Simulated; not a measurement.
Input file:

```yaml
crystal:
  lattice:
    - [3.0234565505, 0.0, 0.0]
    - [0.0, 4.5403316697, 0.0]
    - [0.0, 0.0, 25.7667791362]
  atoms:
    - { symbol: Ta, position: [0.5, 0.943437386, 0.3298821306] }
    - { symbol: Ru, position: [0.0, 0.443437386, 0.3298821306] }
    - { symbol: Ta, position: [0.5, 0.386874772, 0.4174209352] }
    - { symbol: Ru, position: [0.0, 0.886874772, 0.4174209352] }
    - { symbol: Ta, position: [0.5, 0.8864773393, 0.5052900575] }
    - { symbol: Ru, position: [0.0, 0.387660556, 0.5058627249] }
    - { symbol: Ta, position: [0.5, 0.389837268, 0.5926489747] }
    - { symbol: Ru, position: [0.0, 0.8913358982, 0.5848198301] }
    - { symbol: H, position: [0.5, 0.389837268, 0.6710444928] }
basis:
  ecutwfc: 420
kpoints:
  mp_grid: { grid: [10, 7, 1] }
hamiltonian:
  xc: pbesol
scf:
  occupations: { method: gaussian, width: 0.1 }
output:
  forces: true
  eigenvalues: true
  write_density: true
  write_potential: true
  elf: true
  volumetric_format: npy
relax:
  adjacent_minimum: "off"
  f_tol: 0.03
  max_steps: 70
  constraints: [{ sites: [0, 1, 2, 3] }]
efield:
  axis: 3
  dipole_correction: true
  ramp_width: 0.04
```

Launched with
```bash
dft run input.yaml --threads 2 --pin off --max-ram 5120MiB --backend cpu --events-out ev --progress --plain --runs-dir out
```

All numbers below come from DFT PBEsol, scalar-relativistic, plane waves, PAW.

Abridged output:

```
Pseudopotentials: kind: paw
Pseudopotential: Ta, paw, valence charge 13, recommended cutoff 420 eV (normal)
Pseudopotential: Ru, paw, valence charge 16, recommended cutoff 420 eV (normal)
Pseudopotential: H, paw, valence charge 1, recommended cutoff 420 eV (normal)
Functional definition: PBEsol
Crystal: 9 atoms, lattice volume = 353.713 Å³
Basis set: ecut = 420 eV, 6867 PW (Γ), exchange–correlation on 48×64×360 points (8 copies of the dense FFT grid, shifted against one another)
Bands: 71, of which v1, the nominal top of the filled ones, is band 59 counted from 1 (58 counted from 0)
Symmetry: 2 space group operations
Space group: Pm (ITA 6), of the structure as read, at distance tolerance 7.1e-5 Å
k-points: 24 of 70 (time reversal used)
Initial density: superposition of atomic densities (neutral atoms: chi_scale 0, normalization atom), corrected by the library's trained network
Initial wavefunctions: pseudopotential atomic-orbital guess
Functional: x = pbesol(κ = 0.804, μ = 0.12345679), c = pbesol(β = 0.046)
SCF iter   1: F=—  HF=-62505.487306 eV  |F-HF|=—  |Δ(HF+E_count)|=         —  Δρ=1.06e-2  dr2=5.65e0  ethr=1.77e-3  p=-0.083 e·Å  D=-4.26e-2 V/Å  ΔV_dip=1.10 eV  dr2_dipole=2.42e0  V_vac-E_F(+/−)=6.05/4.95 eV  ⟨swp⟩=9.2  Hψ=8453  notcnv=0
efield: sawtooth ramp at fractional position 0.9805 (placed from the atoms, in the widest stretch of the axis that holds none; the zero of the levels goes with the place), width 0.0400; the density the first Hamiltonian is built on has a dipole p = -0.083 e·Å; the dipole correction subtracts the counter field D = -4.26e-2 V/Å, which shifts the + side's vacuum level by +1.10 eV against the − side's; the planar-averaged density in the ramp window peaks in size at 8.4e-6 e/Å³
SCF iter   2: F=—  HF=-62505.409763 eV  |F-HF|=—  |Δ(HF+E_count)|=   7.75e-2  Δρ=9.82e-3  dr2=6.50e-1  ethr=1.77e-3  p=-0.129 e·Å  D=-6.60e-2 V/Å  ΔV_dip=1.70 eV  dr2_dipole=2.73e-2  V_vac-E_F(+/−)=6.65/4.95 eV  ⟨swp⟩=2.2  Hψ=2398  notcnv=0  defer=106
SCF iter   3: F=—  HF=-62505.351544 eV  |F-HF|=—  |Δ(HF+E_count)|=   5.82e-2  Δρ=1.62e-3  dr2=1.49e-2  ethr=5.55e-4  p=-0.126 e·Å  D=-6.42e-2 V/Å  ΔV_dip=1.65 eV  dr2_dipole=4.64e-5  V_vac-E_F(+/−)=6.57/4.92 eV  ⟨swp⟩=2.0  Hψ=2280  notcnv=0  defer=106
SCF iter   4: F=—  HF=-62505.350927 eV  |F-HF|=—  |Δ(HF+E_count)|=   6.18e-4  Δρ=4.48e-4  dr2=1.79e-3  ethr=1.28e-5  p=-0.128 e·Å  D=-6.54e-2 V/Å  ΔV_dip=1.68 eV  dr2_dipole=2.95e-4  V_vac-E_F(+/−)=6.60/4.92 eV  ⟨swp⟩=2.7  Hψ=2562  notcnv=0  defer=88
SCF iter   5: F=—  HF=-62505.350982 eV  |F-HF|=—  |Δ(HF+E_count)|=   5.55e-5  Δρ=1.28e-4  dr2=9.21e-5  ethr=1.53e-6  p=-0.129 e·Å  D=-6.58e-2 V/Å  ΔV_dip=1.70 eV  dr2_dipole=1.62e-5  V_vac-E_F(+/−)=6.61/4.92 eV  ⟨swp⟩=2.1  Hψ=2057  notcnv=0  defer=88
SCF iter   6: F=—  HF=-62505.351029 eV  |F-HF|=—  |Δ(HF+E_count)|=   4.66e-5  Δρ=6.03e-5  dr2=2.30e-5  ethr=1.92e-8  p=-0.129 e·Å  D=-6.62e-2 V/Å  ΔV_dip=1.71 eV  dr2_dipole=4.02e-9  V_vac-E_F(+/−)=6.62/4.91 eV  ⟨swp⟩=24.2  Hψ=21142  notcnv=0
SCF iter   7: F=-62505.351031 eV  HF=-62505.351032 eV  |F-HF|=2.60e-7  |Δ(HF+E_count)|=   2.80e-6  Δρ=2.30e-5  dr2=2.71e-6  ethr=1.92e-8  p=-0.130 e·Å  D=-6.64e-2 V/Å  ΔV_dip=1.71 eV  dr2_dipole=8.38e-9  V_vac-E_F(+/−)=6.62/4.91 eV  ⟨swp⟩=15.9  Hψ=16867  notcnv=0
SCF 1 converged in 7 iterations: F = -62505.351031 eV  dr2 = 2.71e-6
relax step   1: F+E_penalty+E_count = -62505.35103129 eV  Δ(F+E_penalty+E_count) = +0.000e0 eV  max|allowed force component| = 2.456e0 eV/Å  Δτ_max = 0.0000 Å  (7 SCF iters, dr2 threshold 2.25e-5 eV, accepted)
Initial density: handed on by an earlier stage of this run
Initial wavefunctions: those handed on with the density
SCF iter   1: F=—  HF=-62505.579181 eV  |F-HF|=—  |Δ(HF+E_count)|=         —  Δρ=1.10e-2  dr2=6.83e-1  ethr=5.12e-4  p=-0.130 e·Å  D=-6.64e-2 V/Å  ΔV_dip=1.71 eV  dr2_dipole=1.89e-1  V_vac-E_F(+/−)=6.67/4.96 eV  ⟨swp⟩=1.8  Hψ=6428  notcnv=0  defer=90
efield: sawtooth ramp at fractional position 0.9805 (handed on by an earlier solve), width 0.0400; the density the first Hamiltonian is built on has a dipole p = -0.130 e·Å; the dipole correction subtracts the counter field D = -6.64e-2 V/Å, which shifts the + side's vacuum level by +1.71 eV against the − side's; the planar-averaged density in the ramp window peaks in size at 2.0e-6 e/Å³
SCF iter   2: F=—  HF=-62505.531762 eV  |F-HF|=—  |Δ(HF+E_count)|=   4.74e-2  Δρ=3.97e-3  dr2=1.42e-1  ethr=2.34e-4  p=-0.121 e·Å  D=-6.20e-2 V/Å  ΔV_dip=1.60 eV  dr2_dipole=4.75e-3  V_vac-E_F(+/−)=6.52/4.92 eV  ⟨swp⟩=2.9  Hψ=3130  notcnv=0  defer=90
SCF iter   3: F=—  HF=-62505.522819 eV  |F-HF|=—  |Δ(HF+E_count)|=   8.94e-3  Δρ=2.92e-3  dr2=6.83e-2  ethr=4.86e-5  p=-0.116 e·Å  D=-5.96e-2 V/Å  ΔV_dip=1.54 eV  dr2_dipole=1.46e-7  V_vac-E_F(+/−)=6.45/4.91 eV  ⟨swp⟩=3.0  Hψ=3749  notcnv=0  defer=92
SCF iter   4: F=—  HF=-62505.511730 eV  |F-HF|=—  |Δ(HF+E_count)|=   1.11e-2  Δρ=5.42e-4  dr2=2.35e-3  ethr=2.34e-5  p=-0.117 e·Å  D=-5.99e-2 V/Å  ΔV_dip=1.54 eV  dr2_dipole=2.04e-4  V_vac-E_F(+/−)=6.46/4.92 eV  ⟨swp⟩=2.2  Hψ=2781  notcnv=0  defer=92
SCF iter   5: F=—  HF=-62505.511321 eV  |F-HF|=—  |Δ(HF+E_count)|=   4.10e-4  Δρ=1.72e-4  dr2=1.92e-4  ethr=8.06e-7  p=-0.117 e·Å  D=-5.99e-2 V/Å  ΔV_dip=1.54 eV  dr2_dipole=3.23e-5  V_vac-E_F(+/−)=6.46/4.92 eV  ⟨swp⟩=3.0  Hψ=3361  notcnv=0  defer=92
SCF iter   6: F=-62505.511316 eV  HF=-62505.511345 eV  |F-HF|=2.85e-5  |Δ(HF+E_count)|=   2.43e-5  Δρ=8.20e-5  dr2=4.14e-5  ethr=3.42e-8  p=-0.117 e·Å  D=-5.98e-2 V/Å  ΔV_dip=1.54 eV  dr2_dipole=1.06e-6  V_vac-E_F(+/−)=6.46/4.92 eV  ⟨swp⟩=22.9  Hψ=19916  notcnv=0
SCF 2 converged in 6 iterations: F = -62505.511316 eV  dr2 = 4.14e-5
relax step   2: F+E_penalty+E_count = -62505.51131641 eV  Δ(F+E_penalty+E_count) = -1.603e-1 eV  max|allowed force component| = 2.419e0 eV/Å  Δτ_max = 0.1962 Å  (6 SCF iters, dr2 threshold 1.00e-4 eV, accepted)
SCF iter   1: F=—  HF=-62505.685253 eV  |F-HF|=—  |Δ(HF+E_count)|=         —  Δρ=9.44e-3  dr2=3.94e-1  ethr=3.81e-4  p=-0.117 e·Å  D=-5.98e-2 V/Å  ΔV_dip=1.54 eV  dr2_dipole=4.90e-2  V_vac-E_F(+/−)=6.45/4.91 eV  ⟨swp⟩=2.0  Hψ=5729  notcnv=0  defer=95
efield: sawtooth ramp at fractional position 0.9805 (handed on by an earlier solve), width 0.0400; the density the first Hamiltonian is built on has a dipole p = -0.117 e·Å; the dipole correction subtracts the counter field D = -5.98e-2 V/Å, which shifts the + side's vacuum level by +1.54 eV against the − side's; the planar-averaged density in the ramp window peaks in size at 2.3e-6 e/Å³
SCF iter   2: F=—  HF=-62505.637864 eV  |F-HF|=—  |Δ(HF+E_count)|=   4.74e-2  Δρ=2.88e-3  dr2=3.12e-2  ethr=3.37e-4  p=-0.120 e·Å  D=-6.12e-2 V/Å  ΔV_dip=1.58 eV  dr2_dipole=7.60e-4  V_vac-E_F(+/−)=6.49/4.91 eV  ⟨swp⟩=2.2  Hψ=2902  notcnv=0  defer=95
SCF iter   3: F=—  HF=-62505.635757 eV  |F-HF|=—  |Δ(HF+E_count)|=   2.11e-3  Δρ=1.41e-3  dr2=1.15e-2  ethr=2.66e-5  p=-0.118 e·Å  D=-6.05e-2 V/Å  ΔV_dip=1.56 eV  dr2_dipole=6.45e-6  V_vac-E_F(+/−)=6.46/4.91 eV  ⟨swp⟩=3.0  Hψ=3492  notcnv=0  defer=100
   ...
SCF iter   4: F=—  HF=-62506.460902 eV  |F-HF|=—  |Δ(HF+E_count)|=   1.77e-3  Δρ=2.22e-4  dr2=2.79e-4  ethr=5.85e-6  p=0.039 e·Å  D=1.98e-2 V/Å  ΔV_dip=-0.51 eV  dr2_dipole=1.17e-5  V_vac-E_F(+/−)=4.33/4.84 eV  ⟨swp⟩=3.0  Hψ=3367  notcnv=0  defer=78
SCF iter   5: F=—  HF=-62506.460889 eV  |F-HF|=—  |Δ(HF+E_count)|=   1.26e-5  Δρ=6.73e-5  dr2=2.19e-5  ethr=2.38e-7  p=0.039 e·Å  D=1.98e-2 V/Å  ΔV_dip=-0.51 eV  dr2_dipole=5.62e-7  V_vac-E_F(+/−)=4.32/4.83 eV  ⟨swp⟩=2.2  Hψ=2772  notcnv=0  defer=78
SCF iter   6: F=—  HF=-62506.461125 eV  |F-HF|=—  |Δ(HF+E_count)|=   2.36e-4  Δρ=2.79e-5  dr2=4.07e-6  ethr=1.87e-8  p=0.039 e·Å  D=1.98e-2 V/Å  ΔV_dip=-0.51 eV  dr2_dipole=9.09e-8  V_vac-E_F(+/−)=4.32/4.83 eV  ⟨swp⟩=3.0  Hψ=3067  notcnv=0  defer=72
SCF iter   7: F=—  HF=-62506.461129 eV  |F-HF|=—  |Δ(HF+E_count)|=   4.10e-6  Δρ=6.25e-6  dr2=1.66e-7  ethr=3.48e-9  p=0.039 e·Å  D=1.98e-2 V/Å  ΔV_dip=-0.51 eV  dr2_dipole=2.59e-8  V_vac-E_F(+/−)=4.32/4.83 eV  ⟨swp⟩=2.2  Hψ=2605  notcnv=0  defer=72
SCF iter   8: F=-62506.461130 eV  HF=-62506.461130 eV  |F-HF|=6.25e-8  |Δ(HF+E_count)|=   5.52e-7  Δρ=2.42e-6  dr2=3.04e-8  ethr=8.55e-11  p=0.039 e·Å  D=1.98e-2 V/Å  ΔV_dip=-0.51 eV  dr2_dipole=2.08e-9  V_vac-E_F(+/−)=4.32/4.83 eV  ⟨swp⟩=20.5  Hψ=15572  notcnv=0
SCF 21 converged in 8 iterations: F = -62506.461130 eV  dr2 = 3.04e-8
relax step  21: F+E_penalty+E_count = -62506.46113003 eV  Δ(F+E_penalty+E_count) = -2.427e-3 eV  max|allowed force component| = 1.148e-1 eV/Å  Δτ_max = 0.1031 Å  (8 SCF iters, accepted)
SCF iter   1: F=—  HF=-62506.484372 eV  |F-HF|=—  |Δ(HF+E_count)|=         —  Δρ=6.41e-3  dr2=1.26e-1  ethr=9.87e-4  p=0.039 e·Å  D=1.98e-2 V/Å  ΔV_dip=-0.51 eV  dr2_dipole=1.84e-2  V_vac-E_F(+/−)=4.37/4.88 eV  ⟨swp⟩=4.5  Hψ=3567  notcnv=0  defer=75
efield: sawtooth ramp at fractional position 0.9805 (handed on by an earlier solve), width 0.0400; the density the first Hamiltonian is built on has a dipole p = 0.039 e·Å; the dipole correction subtracts the counter field D = 1.98e-2 V/Å, which shifts the + side's vacuum level by -0.51 eV against the − side's; the planar-averaged density in the ramp window peaks in size at 2.7e-6 e/Å³
SCF iter   2: F=—  HF=-62506.471658 eV  |F-HF|=—  |Δ(HF+E_count)|=   1.27e-2  Δρ=3.08e-3  dr2=4.19e-2  ethr=1.08e-4  p=0.036 e·Å  D=1.86e-2 V/Å  ΔV_dip=-0.48 eV  dr2_dipole=4.04e-4  V_vac-E_F(+/−)=4.34/4.82 eV  ⟨swp⟩=2.9  Hψ=3613  notcnv=0  defer=80
SCF iter   3: F=—  HF=-62506.461733 eV  |F-HF|=—  |Δ(HF+E_count)|=   9.92e-3  Δρ=1.06e-3  dr2=6.09e-3  ethr=3.58e-5  p=0.038 e·Å  D=1.95e-2 V/Å  ΔV_dip=-0.50 eV  dr2_dipole=2.71e-5  V_vac-E_F(+/−)=4.34/4.84 eV  ⟨swp⟩=2.7  Hψ=3152  notcnv=0  defer=80
SCF iter   4: F=—  HF=-62506.460490 eV  |F-HF|=—  |Δ(HF+E_count)|=   1.24e-3  Δρ=1.99e-4  dr2=2.57e-4  ethr=5.21e-6  p=0.038 e·Å  D=1.95e-2 V/Å  ΔV_dip=-0.50 eV  dr2_dipole=1.50e-5  V_vac-E_F(+/−)=4.33/4.84 eV  ⟨swp⟩=3.0  Hψ=3195  notcnv=0  defer=80
SCF iter   5: F=—  HF=-62506.460465 eV  |F-HF|=—  |Δ(HF+E_count)|=   2.53e-5  Δρ=5.74e-5  dr2=1.68e-5  ethr=2.20e-7  p=0.038 e·Å  D=1.95e-2 V/Å  ΔV_dip=-0.50 eV  dr2_dipole=7.74e-7  V_vac-E_F(+/−)=4.33/4.84 eV  ⟨swp⟩=2.5  Hψ=2970  notcnv=0  defer=77
SCF iter   6: F=-62506.460476 eV  HF=-62506.460475 eV  |F-HF|=1.22e-6  |Δ(HF+E_count)|=   9.98e-6  Δρ=2.38e-5  dr2=3.07e-6  ethr=1.13e-8  p=0.038 e·Å  D=1.95e-2 V/Å  ΔV_dip=-0.50 eV  dr2_dipole=6.68e-9  V_vac-E_F(+/−)=4.33/4.84 eV  ⟨swp⟩=22.8  Hψ=18360  notcnv=0
SCF 22 converged in 6 iterations: F = -62506.460476 eV  dr2 = 3.07e-6
  Residual-converged pass: ⟨swp⟩=1.0  Hψ=1800  notcnv=0  max |occ|·‖R‖ = 7.0e-9 eV (tolerance 1.0e-8 eV) dr2=3.07e-6  dr2_onsite=5.30e-8  max |Δocc| = 7.5e-11
relax step  22: F+E_penalty+E_count = -62506.46047584 eV  Δ(F+E_penalty+E_count) = +6.542e-4 eV  max|allowed force component| = 7.144e-2 eV/Å  Δτ_max = 0.0883 Å  (6 SCF iters, dr2 threshold 1.32e-5 eV, rejected (line search))
SCF iter   1: F=—  HF=-62506.478328 eV  |F-HF|=—  |Δ(HF+E_count)|=         —  Δρ=5.37e-3  dr2=1.14e-1  ethr=7.25e-4  p=0.038 e·Å  D=1.95e-2 V/Å  ΔV_dip=-0.50 eV  dr2_dipole=2.01e-2  V_vac-E_F(+/−)=4.29/4.80 eV  ⟨swp⟩=4.3  Hψ=3503  notcnv=0  defer=86
efield: sawtooth ramp at fractional position 0.9805 (handed on by an earlier solve), width 0.0400; the density the first Hamiltonian is built on has a dipole p = 0.038 e·Å; the dipole correction subtracts the counter field D = 1.95e-2 V/Å, which shifts the + side's vacuum level by -0.50 eV against the − side's; the planar-averaged density in the ramp window peaks in size at 2.3e-6 e/Å³
SCF iter   2: F=—  HF=-62506.469332 eV  |F-HF|=—  |Δ(HF+E_count)|=   9.00e-3  Δρ=2.38e-3  dr2=3.71e-2  ethr=9.74e-5  p=0.041 e·Å  D=2.09e-2 V/Å  ΔV_dip=-0.54 eV  dr2_dipole=6.02e-3  V_vac-E_F(+/−)=4.32/4.86 eV  ⟨swp⟩=2.4  Hψ=3453  notcnv=0  defer=81
SCF iter   3: F=—  HF=-62506.463197 eV  |F-HF|=—  |Δ(HF+E_count)|=   6.13e-3  Δρ=7.86e-4  dr2=3.62e-3  ethr=3.17e-5  p=0.038 e·Å  D=1.95e-2 V/Å  ΔV_dip=-0.50 eV  dr2_dipole=6.73e-6  V_vac-E_F(+/−)=4.33/4.83 eV  ⟨swp⟩=3.0  Hψ=2977  notcnv=0  defer=81
SCF iter   4: F=—  HF=-62506.462258 eV  |F-HF|=—  |Δ(HF+E_count)|=   9.39e-4  Δρ=1.50e-4  dr2=1.51e-4  ethr=3.09e-6  p=0.038 e·Å  D=1.95e-2 V/Å  ΔV_dip=-0.50 eV  dr2_dipole=1.01e-6  V_vac-E_F(+/−)=4.33/4.83 eV  ⟨swp⟩=3.0  Hψ=3410  notcnv=0  defer=81
SCF iter   5: F=—  HF=-62506.462252 eV  |F-HF|=—  |Δ(HF+E_count)|=   5.84e-6  Δρ=5.08e-5  dr2=1.19e-5  ethr=1.29e-7  p=0.038 e·Å  D=1.94e-2 V/Å  ΔV_dip=-0.50 eV  dr2_dipole=5.04e-7  V_vac-E_F(+/−)=4.34/4.83 eV  ⟨swp⟩=2.2  Hψ=2526  notcnv=0  defer=81
SCF iter   6: F=—  HF=-62506.462484 eV  |F-HF|=—  |Δ(HF+E_count)|=   2.32e-4  Δρ=1.81e-5  dr2=1.19e-6  ethr=1.02e-8  p=0.038 e·Å  D=1.93e-2 V/Å  ΔV_dip=-0.50 eV  dr2_dipole=8.26e-9  V_vac-E_F(+/−)=4.34/4.83 eV  ⟨swp⟩=3.1  Hψ=3200  notcnv=0  defer=81
SCF iter   7: F=—  HF=-62506.462486 eV  |F-HF|=—  |Δ(HF+E_count)|=   1.84e-6  Δρ=6.68e-6  dr2=1.68e-7  ethr=1.02e-9  p=0.038 e·Å  D=1.93e-2 V/Å  ΔV_dip=-0.50 eV  dr2_dipole=1.26e-9  V_vac-E_F(+/−)=4.34/4.83 eV  ⟨swp⟩=2.1  Hψ=2621  notcnv=0  defer=81
SCF iter   8: F=-62506.462487 eV  HF=-62506.462487 eV  |F-HF|=3.11e-8  |Δ(HF+E_count)|=   5.36e-7  Δρ=2.10e-6  dr2=2.11e-8  ethr=8.55e-11  p=0.038 e·Å  D=1.93e-2 V/Å  ΔV_dip=-0.50 eV  dr2_dipole=2.71e-10  V_vac-E_F(+/−)=4.34/4.83 eV  ⟨swp⟩=20.4  Hψ=15249  notcnv=0
SCF iter   9: F=-62506.462487 eV  HF=-62506.462487 eV  |F-HF|=9.62e-9  |Δ(HF+E_count)|=   3.39e-8  Δρ=5.29e-7  dr2=1.09e-9  ethr=1.80e-11  p=0.038 e·Å  D=1.93e-2 V/Å  ΔV_dip=-0.50 eV  dr2_dipole=2.96e-13  V_vac-E_F(+/−)=4.34/4.83 eV  ⟨swp⟩=8.0  Hψ=12147  notcnv=0
SCF iter  10: F=-62506.462487 eV  HF=-62506.462487 eV  |F-HF|=3.52e-9  |Δ(HF+E_count)|=   6.71e-9  Δρ=2.00e-7  dr2=1.81e-10  ethr=1.00e-12  p=0.038 e·Å  D=1.93e-2 V/Å  ΔV_dip=-0.50 eV  dr2_dipole=1.45e-13  V_vac-E_F(+/−)=4.34/4.83 eV  ⟨swp⟩=7.0  Hψ=10729  notcnv=0
SCF 23 converged in 10 iterations: F = -62506.462487 eV  dr2 = 1.81e-10
relax step  23: F+E_penalty+E_count = -62506.46248684 eV  Δ(F+E_penalty+E_count) = -1.357e-3 eV  max|allowed force component| = 2.127e-2 eV/Å  Δτ_max = 0.0244 Å  (10 SCF iters, accepted)
SCF converged after 10 iterations
Free energy (F): -62506.462487 eV
Harris-Foulkes:  -62506.462487 eV  (|F-HF|=3.52e-9)
Internal energy: -62506.433817 eV  (E = F + TS)
E sigma→0 (E₀):  -62506.448152 eV
Entropy (-TS):   -0.028670 eV (-3.186 meV/atom)
Fermi energy:    4.771400 eV
Dipole field:    D = 0.019288 V/Å  (p = 0.037702 e·Å, saw-weighted, corrected)
Work function:   Φ+ = 4.3378 eV   Φ− = 4.8347 eV
Levels:          The Fermi level and band energies are counted from a zero that moves with the ramp; work functions are not
--- Per-component energies (eV) ---
  E_band       = -2602.201468
  E_kinetic    = 3527.814918
  E_local      = -173070.791967  (includes V_loc(G=0)·N_el)
  E_nonlocal   = 1450.317914
  E_hartree    = 84307.408154
  E_xc         = -1630.080077
  E_vxc        = -1775.343566  (∫ρ·V_xc dr)
  E_paw        = -46688.342583  (= ΣΔE_a)
  E_vpaw       = -1351.178814  (= ΣTr[D̂ρ^β])
  E_aug_tail   = -0.001276  (compensation charges beyond the density's cutoff)
  E_efield     = 0.000364  (sawtooth field / dipole correction)
  E_vefield    = 2.166251  (∫n·V_field dr)
  E_ewald      = 69595.372967
  E_core_change = 1.867770  (= ΣΔE_core)
  E_smearing   = -0.028670  (= −TS)
--- Forces (eV/Å), atoms counted from 1 ---
  atom   1  Ta     0.00000000    -0.47652084    -0.04150256
  atom   2  Ru     0.00000000    -0.07043752     1.40498660
  atom   3  Ta     0.00000000     0.54877947    -0.80173450
  atom   4  Ru     0.00000000    -0.00500361    -0.56691588
  atom   5  Ta     0.00000000    -0.00026475    -0.00860434
  atom   6  Ru     0.00000000    -0.00474776     0.00406825
  atom   7  Ta     0.00000000    -0.00615851     0.01326405
  atom   8  Ru     0.00000000     0.02126676    -0.00913573
  atom   9  H      0.00000000    -0.00691388     0.00557470
--- Band table (eV; the first three rows and the last of 24) ---
  k-point 0: bands = ["-68.1358", "-68.1275", "-67.9606", "-67.5055", "-63.8257", "-63.6165", "-63.4702", "-63.4534", "-38.2365", "-38.1899", "-38.1690", "-38.1506", "-38.1378", "-38.1268", "-38.0428", "-38.0065", "-37.9167", "-37.6587", "-37.4920", "-37.4181", "-30.4529", "-30.2971", "-30.2483", "-30.0983", "-30.0545", "-29.9852", "-29.9427", "-29.8970", "-29.8463", "-29.7685", "-29.7569", "-29.7306", "-3.7203", "-2.8316", "-1.6882", "-1.0812", "-0.9812", "-0.7638", "-0.6633", "-0.5580", "0.1942", "0.4143", "1.4399", "1.7239", "1.7593", "1.8540", "2.2358", "2.3980", "2.4991", "2.7175", "2.7720", "2.7820", "3.2636", "3.3504", "3.8102", "3.9816", "4.4494", "4.8643", "5.0335", "5.1320", "5.211 ...
  k-point 1: bands = ["-68.1355", "-68.1275", "-67.9605", "-67.5054", "-63.8259", "-63.6168", "-63.4702", "-63.4540", "-38.2340", "-38.1875", "-38.1666", "-38.1508", "-38.1371", "-38.1268", "-38.0390", "-38.0064", "-37.9161", "-37.6547", "-37.4919", "-37.4178", "-30.4541", "-30.3082", "-30.2524", "-30.1076", "-30.0587", "-29.9915", "-29.9441", "-29.9027", "-29.8426", "-29.7699", "-29.7580", "-29.7323", "-3.5111", "-2.6432", "-1.5197", "-0.9758", "-0.8309", "-0.6522", "-0.5455", "-0.4280", "0.2672", "0.5006", "1.6168", "1.7102", "1.7832", "2.0222", "2.1782", "2.3562", "2.5798", "2.7194", "2.8787", "2.9321", "3.1002", "3.2225", "3.6844", "3.9646", "4.2741", "4.4900", "4.6783", "4.9203", "5.040 ...
  k-point 2: bands = ["-68.1348", "-68.1275", "-67.9603", "-67.5050", "-63.8265", "-63.6174", "-63.4701", "-63.4553", "-38.2288", "-38.1829", "-38.1619", "-38.1484", "-38.1352", "-38.1270", "-38.0313", "-38.0062", "-37.9144", "-37.6455", "-37.4918", "-37.4172", "-30.4572", "-30.3328", "-30.2627", "-30.1240", "-30.0744", "-30.0046", "-29.9472", "-29.9115", "-29.8367", "-29.7730", "-29.7604", "-29.7362", "-2.9451", "-2.1436", "-1.0832", "-0.8276", "-0.4293", "-0.3414", "-0.2439", "-0.0567", "0.4271", "0.7706", "1.5962", "1.9191", "1.9616", "2.0708", "2.1424", "2.4425", "2.5700", "2.6767", "2.8316", "3.0780", "3.2841", "3.3095", "3.3659", "3.4991", "3.9262", "3.9930", "4.1716", "4.2426", "4.701 ...
  k-point 23: bands = ["-68.1201", "-68.1135", "-67.9456", "-67.4913", "-63.8030", "-63.5935", "-63.4450", "-63.4314", "-38.3284", "-38.3199", "-38.2178", "-38.2107", "-38.1716", "-38.1412", "-38.1324", "-38.0100", "-37.8890", "-37.6317", "-37.6047", "-37.4727", "-30.4131", "-30.3865", "-30.2709", "-30.2233", "-30.2105", "-30.2023", "-30.1892", "-30.0651", "-30.0211", "-29.9573", "-29.8647", "-29.7963", "-1.6594", "-0.9691", "-0.7008", "-0.6930", "-0.6126", "-0.1343", "0.0306", "0.2422", "0.2578", "0.8120", "0.8522", "0.9398", "1.0075", "1.3167", "1.6530", "1.7396", "2.6329", "2.8700", "3.0787", "3.7160", "4.0385", "4.1834", "4.2207", "5.1957", "5.4189", "5.5073", "5.5083", "5.6960", "5.8413 ...
--- Relaxed structure (23 steps of the walk, 22 accepted, 0 SCFs on fresh bases) ---
  F+E_penalty+E_count = -62506.46248684 eV   max|allowed force component| = 2.127e-2 eV/Å
  atoms:
    - { symbol: Ta, position: [0.5, 0.94343738, 0.3298821306] }
    - { symbol: Ru, position: [0.0, 0.44343738, 0.3298821306] }
    - { symbol: Ta, position: [0.5, 0.386874772, 0.4174209352] }
    - { symbol: Ru, position: [0.0, 0.88687477, 0.4174209352] }
    - { symbol: Ta, position: [0.5, 0.94188447, 0.50381791] }
    - { symbol: Ru, position: [0.0, 0.45072265, 0.51109102] }
    - { symbol: Ta, position: [0.5, 0.44464056, 0.59515570] }
    - { symbol: Ru, position: [0.0, 0.95782184, 0.58941151] }
    - { symbol: H, position: [0.5, 0.86569976, 0.63035192] }
```

The relaxation met its thresholds.

Time: 9.2 min on 2 threads of Intel(R) Xeon(R) Platinum 8488C (Sapphire Rapids) (shared host), peak memory 1.1 GiB.

Spin–orbit coupling is left out, which can shift energies with elements as heavy as these.